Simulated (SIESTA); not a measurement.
LaBi:

```
CELL_PARAMETERS angstrom
0.00000 3.28250 3.28250
3.28250 0.00000 3.28250
3.28250 3.28250 0.00000
ATOMIC_POSITIONS crystal
Bi 0.50000 0.50000 0.50000
La 0.00000 0.00000 0.00000
```

```yaml
Program: SIESTA 5.4.2
Task: relaxation of cell and atoms
Functional: RPBE
Potentials_or_basis: PseudoDojo 0.4 standard (PBE files)
Basis: DZP (energy shift 0.002 Ry; radii capped at 9.5 bohr)
Grid_cutoff: 800 Ry
Energy_shift: 0.002 Ry
k_mesh: 7 × 7 × 7
Occupations: fermi-dirac, width 0.05 eV
Spin: no spin polarisation
```

At the start: pressure 4.5 GPa; volume 35.37 Å³/atom.

Problem. How do energy, volume and symmetry change on relaxing?

Solution. Over 4 steps the energy falls by 41.0 meV/atom and the volume is 38.52 Å³/atom (+8.9 %); space group Fm-3m (No. 225, to 0.05 Å).

Step by step:
```tsv
step	energy change (eV)	largest force (eV/Å)	pressure (GPa)	volume (Å³)
1	0.0000	0.0000	4.48	70.74
2	-0.0533	0.0000	2.44	73.22
3	-0.0820	0.0000	-0.15	77.30
4	-0.0820	0.0000	0.00	77.04
```

Final structure:
```
Bi La
1.0
     0.00003    3.37729    3.37729
     3.37729    0.00003    3.37729
     3.37729    3.37729    0.00003
Bi La
1 1
Direct
  0.50000 0.50000 0.50000
  0.00000 0.00000 0.00000
```

Caveat: semicore shells carry a single zeta, which can move pressures by several GPa and volumes by a few percent; the potentials were made for another functional, which shifts forces and pressure; the basis of atomic orbitals isn't converged, which shifts pressures, moduli and gaps.

The RPBE cell relaxation behind this (2 atoms in its input) took 3.8 min on one thread of Intel Xeon Platinum 8488C (Sapphire Rapids). Command: `siesta LaBi.fdf > LaBi.out 2>&1`. The host was shared, so the time is rough.
